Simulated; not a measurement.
LuH2 under changes of volume

One of the cells (10.624 Å³/atom); the others are scaled copies at fixed shape and fractional positions:

```
Lu H
1.0
     0.00000    2.51650    2.51650
     2.51650    0.00000    2.51650
     2.51650    2.51650    0.00000
Lu H
1 2
Direct
  0.00000 0.00000 0.00000
  0.75000 0.75000 0.75000
  0.25000 0.25000 0.25000
```

- Program: an electronic-structure code
- Functional: PBE
- Potentials or basis: built-in PAW
- Cutoff: 420 eV (not typed: the program's choice for these potentials)
- k mesh: 9 × 9 × 9
- Occupations: fermi-dirac, width 0.05 eV
- Spin: no spin polarisation

```csv
volume (Å³/atom),energy over the lowest point (meV/atom),pressure (GPa)
9.987,8.93,5.5
10.199,3.18,3.2
10.412,0.28,1.2
10.624,0.00,-0.7
10.837,2.05,-2.4
11.049,6.24,-3.9
11.262,?,?
```

Question: What does the run at 11.262 Å³/atom give?

Answer: Energy over the lowest point 12.37 meV/atom; pressure -5.3 GPa.

Worked out: A Birch-Murnaghan fit of order 3 (a polynomial in V^(-2/3)) to the other rows has its minimum at 10.54 Å³/atom with B0 = V·E''(V) = 91 GPa and B' = 3.9. It gives 12.37 meV/atom at 11.262 Å³/atom, against the run's 12.37, and -dE/dV = -5.3 GPa, against -5.3.

Energies are extrapolated to zero smearing.

Timing: 7 timed runs behind this (PBE single point; inputs of 3 atoms) took 1.7 to 4.3 s of wall time each (median 2.5 s), on one thread of Intel Xeon at 2.3 GHz. Launch command: `dft run input.yaml --threads 1 --pin off --max-ram 3584MiB --backend cpu --events-out ev --progress --plain --runs-dir out`. The hosts were shared, so the times are rough. The program was a development build.
